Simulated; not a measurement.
YNi2B2C:

```
Y Ni C B
1.0
    -1.77439    1.77439    5.18626
     1.77439   -1.77439    5.18626
     1.77439    1.77439   -5.18626
Y Ni C B
1 2 1 2
Direct
  0.50000 0.50000 0.00000
  0.25000 0.75000 0.50000
  0.75000 0.25000 0.50000
  0.00000 0.00000 0.00000
  0.85610 0.85610 0.00000
  0.14390 0.14390 0.00000
```

The cell is a database's computed one.

- Program: an electronic-structure code
- Task: single point
- Functional: PBEsol
- Potentials or basis: built-in PAW
- Cutoff: 420 eV (not typed: the program's choice for these potentials)
- k mesh: 11 × 11 × 11
- Occupations: fermi-dirac, width 0.05 eV
- Spin: collinear spin, ferromagnetic start
- Starting moments: [0.0, 1.0, 1.0, 0.0, 0.0, 0.0] μB

On this cell: pressure -5.6 GPa; largest force 0.217 eV/Å; net moment 0.00 μB per cell; band gap on the k mesh none (metal or under the smearing width).

The same run follows on a disturbed copy (atoms moved at random, drawn with an rms of 0.05 Å):

```
Y Ni C B
1.0
    -1.77439    1.77439    5.18626
     1.77439   -1.77439    5.18626
     1.77439    1.77439   -5.18626
Y Ni C B
1 2 1 2
Direct
  0.50376 0.50469 0.01219
  0.23435 0.74438 0.48209
  0.75038 0.24729 0.49394
  0.99842 0.02481 0.02424
  0.84738 0.85842 0.00515
  0.16301 0.14313 0.01498
```

Q: What does the disturbed cell give?

A: The energy (extrapolated to zero smearing) moves by +15.5 meV/atom; pressure -6.2 GPa; largest force 1.177 eV/Å; net moment 0.00 μB per cell; band gap on the k mesh none (metal or under the smearing width).

Forces in eV/Å, atoms in the order of the input:
```
Y    0.283 -0.165  0.075
Ni   0.122  0.635 -0.024
Ni   0.341  0.031 -0.324
C   -0.551  0.152 -0.395
B   -0.278 -0.115  1.138
B    0.083 -0.538 -0.471
```

Stress tensor (GPa, compression positive):
```
-4.64 -0.21 -0.64
-0.21 -5.25  0.04
-0.64  0.04 -8.70
```

Caveats: the PAW data sets come from PBE, with cores solved anew for the run's functional, which leaves a small shift of forces and pressure; the starting moments weren't kept.

Run times: of two timed runs behind this (PBEsol single point; inputs of 6 atoms), the shorter needed 15 s of wall time and the longer 2.9 min, on 2 threads of Intel Xeon 6975P-C (Granite Rapids). Launch command: `dft run input.yaml --threads 2 --pin off --max-ram 5632MiB --backend cpu --events-out ev --progress --plain --runs-dir out`. The hosts were shared with other jobs. The program was a development build.
